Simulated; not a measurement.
A plane-wave DFT run (scalar-relativistic PAW potentials unless the input names others): input and command.

```yaml
crystal:
  lattice:
    - [0.0, 3.3186446412, 3.2535731776]
    - [3.2535731776, 0.0, 3.2535731776]
    - [3.2535731776, 3.3186446412, 0.0]
  atoms:
    - { symbol: Sn, position: [0.0, 0.0, 0.0] }
    - { symbol: S, position: [0.75, 0.75, 0.75] }
basis:
  ecutwfc: 420
  ecutrho_ratio: 0
kpoints:
  mp_grid: { grid: [10, 10, 10] }
hamiltonian:
  xc: pbe
  dispersion: d3bj
scf:
  occupations: { method: gaussian, width: 0.03 }
  max_iter: 50
output:
  forces: true
  eigenvalues: true
  stress: true
```

```bash
dft run input.yaml --threads 1 --pin off --max-ram 2560MiB --backend cpu --events-out ev --progress --plain --runs-dir out
```

Q: What is wrong with this input?

A: The program refuses it, because of a density cutoff too low for products of the waves, which reach up to 4 times the waves' cutoff (basis.ecutrho_ratio: not typed → 0). Without that key it is accepted.

Abridged log:
```
Error: invalid value for `basis.ecutrho_ratio`: must be in [1, 1024]; got 0
```